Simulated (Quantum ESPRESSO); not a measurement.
Runs of Quantum ESPRESSO 7.5 on Ag3Au4. The cell holds a slab with vacuum, 7 atoms: a = 2.915 Å, b = 2.915 Å, c = 29.192 Å, α = 90.00°, β = 90.00°, γ = 120.00°. 

```tsv
smearing	gap on the mesh (eV)	largest force (eV/Å)	work function (eV)
methfessel-paxton 0.01 eV	none	0.26	5.34
methfessel-paxton 0.2 eV	none	0.26	5.30
methfessel-paxton 0.025 eV	none	0.26	(a)
methfessel-paxton 0.1 eV	none	0.26	5.32
methfessel-paxton 0.05 eV	none	0.26	5.34
```

Alike in all rows: task work function; level PBE; potentials or basis PseudoDojo 0.4.1 SR PBE standard; no spin polarisation; cell as given; k mesh 5 × 5 × 1; cutoff (eV) 1116; the mesh is coarse, so values aren't converged.

Problem. Fill in the values left out.

Solution. (a) 5.35.

Caveats: all runs use coarse meshes.

A k mesh can miss the band edges, and the runs leave out spin-orbit coupling on Ag, Au.

A gap of «none» marks a metal or a gap under the smearing width.

Time and hardware: 5 timed runs behind this took 2.5 to 2.6 min of wall time each (median 2.6 min), on 2 MPI ranks of Arm Neoverse V2. The hosts were shared with other jobs.
